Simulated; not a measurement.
K: an alloy series on one sublattice

K, P6_3/mmc, a = 4.650 Å, c = 7.604 Å. This isn't the element's structure at ambient conditions. The program: PBEsol, PAW, 420 eV, Γ-centred 6×6×6 mesh on 6 atoms, Gaussian smearing 0.10 eV; no spin polarisation. Ca replaces K on a share x of its sites in ordered cells of 6 atoms, relaxed within their symmetry; both ends keep this structure. The mixing energy is per mixed site over the two ends. Neither end has its usual structure, and against the stable forms the mixing energies would lie higher.

| x | mixing energy (meV/site) | V (Å³/atom) |
| --- | --- | --- |
| 0.000 | 0.0 | 71.193 |
| 0.167 | ? | ? |
| 0.500 | 186.1 | 51.851 |
| 0.667 | 169.5 | 47.620 |
| 0.833 | 104.8 | 43.801 |
| 1.000 | 0.0 | 40.707 |

Question: Fit the regular-solution form ΔH = Ω x(1 − x), and V = the straight line between the end volumes + b x(1 − x), to the other rows and predict the missing row.

Answer: With w = x(1 − x): x = 0.500, w = 0.2500, ΔH/w = 744, excess volume -4.099; x = 0.667, w = 0.2221, ΔH/w = 763, excess volume -3.239; x = 0.833, w = 0.1391, ΔH/w = 753, excess volume -1.997. Least squares through zero (Σ w·y / Σ w²) gives Ω = 752.8 meV and b = -15.41 Å³. At face value a random solution would unmix below Ω/2k_B = 4400 K, above the melting point of any solid: the ends would hardly mix on this lattice, though an ordered compound of another structure can still form. At x = 0.167, w = 0.1391: ΔH = 104.7 meV/site and V = 63.958 Å³/atom (computed 63.876). The run gave 107.3 meV/site, so the fit is 2.6 meV/site too low, within twice the rms miss on the fitted rows (1.8 meV/site).

Cost: 6 runs of about 17 core-minutes in all, on AMD EPYC 7R43 (Zen 3) (shared hosts).